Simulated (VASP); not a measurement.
LiBr: single point with PBE

LiBr:

```
CELL_PARAMETERS angstrom
4.18915 0.00000 0.00000
-2.09458 3.62791 0.00000
0.00000 0.00000 6.75041
ATOMIC_POSITIONS crystal
Li 0.66667 0.33333 0.87706
Li 0.33333 0.66667 0.37706
Br 0.66667 0.33333 0.49794
Br 0.33333 0.66667 0.99794
```

The cell comes from a database or a generator and needn't be the stable form of this composition.

```yaml
Program: VASP 6.6.1
Task: single point
Functional: PBE
Potentials_or_basis: VASP PAW PBE potentials, release 64 (Li_sv, Br)
Cutoff: 520 eV
k_mesh: 6 × 6 × 4
Occupations: gaussian, width 0.02 eV
Spin: no spin polarisation
Dipole_correction: no
Further_INCAR_settings: ALGO = Normal; EDIFF = 1e-06; NBANDS = 18
```

```yaml
Band_gap_on_the_k_mesh: 4.92 eV, direct
```

Levels at points of the mesh, in eV from the valence-band top:
```tsv
k point	band 8	band 9	band 10	band 11	band 12	band 13
(0.00, 0.00, 0.00)	-0.05	-0.05	0.00	4.92	6.87	8.62
(0.50, 0.00, 0.00)	-0.90	-0.60	-0.34	6.82	6.90	7.76
(0.00, 0.00, 0.50)	-0.22	-0.22	-0.22	6.22	6.22	8.86
(0.50, 0.00, 0.50)	-0.64	-0.60	-0.60	6.34	6.34	8.56
```

It took 21 s on 1 thread of AMD EPYC 9R14 (Zen 4) (shared host), peak memory 0.18 GiB.

 A hybrid or GW would open this gap; PBE tends to underestimate it.
